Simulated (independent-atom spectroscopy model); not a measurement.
Electron backscattering and penetration of Ag₂HgSI₂

Material: Ag₂HgSI₂, density 6.351 g/cm³ (from a cell in the Crystallography Open Database). Simulated by single-scattering Monte Carlo in a thick homogeneous target (6000 tracks per energy, so values carry statistical noise): Dirac partial-wave elastic cross sections of free atoms and continuous slowing down by the Joy-Luo formula, without straggling or secondary electrons. Tracks are followed down to 3 % of the beam energy or 100 eV, whichever is larger.

Input settings:

```yaml
task: "sem"
elements: ["Ag", "Hg", "S", "I"]
counts: [2, 1, 1, 2]
density: 6.351   # g/cm^3
beam_energy: [2, 15, 25]   # keV
tilt: 30   # deg
```

Beam tilt 30° from the normal.

```
beam (keV)  backscatter coefficient  mean exit energy / beam energy  depth holding 99 % of tracks (nm)  median deposition depth (nm)  radius holding 90 % of exits (nm)
         2                     0.43                            0.72                                 51                            14                                 24
        15                     0.45                            0.76                                920                           270                                520
        25                     0.47                            0.77                               2100                           590                               1200
```

Run: 1.0 s of CPU time on 1 thread of Intel(R) Xeon(R) Processor @ 2.60GHz (shared host), peak memory 0.87 GiB.
